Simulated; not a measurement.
What is wrong with this input? (Al$_{2}$O$_{3}$)

Someone meant to compute Al$_{2}$O$_{3}$ with PBE, plane waves and PAW and wrote this input.

```yaml
crystal:
  lattice:
    - [4.83555843, -2.75216853, 0.0]
    - [4.83555843, 2.75216853, 0.0]
    - [0.0, 0.0, 4.92453293]
  atoms:
    - { symbol: Al, position: [0.99232898, 0.67136322, 0.93177223] }
    - { symbol: Al, position: [0.32863678, 0.00767102, 0.93177223] }
    - { symbol: Al, position: [0.67136322, 0.99232898, 0.43177223] }
    - { symbol: Al, position: [0.00767102, 0.32863678, 0.43177223] }
    - { symbol: O, position: [0.78089821, 0.21910179, 0.4891512] }
    - { symbol: O, position: [0.89893713, 0.65883601, 0.58752217] }
    - { symbol: O, position: [0.34116399, 0.10106287, 0.58752217] }
    - { symbol: O, position: [0.65883601, 0.89893713, 0.08752217] }
    - { symbol: O, position: [0.10106287, 0.34116399, 0.08752217] }
    - { symbol: O, position: [0.21910179, 0.78089821, 0.9891512] }
basis:
  ecutwfc: 420
kpoints:
  mp_grid: { grid: [6, 6, 6] }
hamiltonian:
  xc: pbe
scf:
  occupations: { method: gaussian, width: 0.02 }
output:
  forces: true
  stress: true
  eigenvalues: true
magnetization:
  spin_orbit: true
```

Command:

```bash
dft run input.yaml --threads 2 --pin off --max-ram 5120MiB --backend cpu --events-out ev --progress --plain --runs-dir out
```

The program printed:

```text
Error: inconsistent input (magnetization.spin_orbit, magnetization.noncollinear): true requires noncollinear: true — spin–orbit coupling acts on 2-spinor wavefunctions; set both flags
```

Question: What is the cause?
A. A charge on a gapped cell under fixed occupations
B. No empty bands beside a smearing
C. A smearing wider than the gap allows
D. An unconverged density accepted at the iteration limit
E. Spin-orbit coupling without non-collinear spin

Answer: E. The coupling acts on two-component spinors. The cure is the spin-orbit key removed, as no coupling was intended (to keep it, non-collinear spin must be switched on).

Result of the mended run: a gap on the mesh of 4.35 eV, a pressure of 4.62 GPa.

The mended run took 26 s on 2 threads of Intel(R) Xeon(R) Processor @ 2.50GHz (Skylake/Cascade Lake), on a shared host, peak memory 0.49 GiB.

This form isn't the usual stable structure of the compound.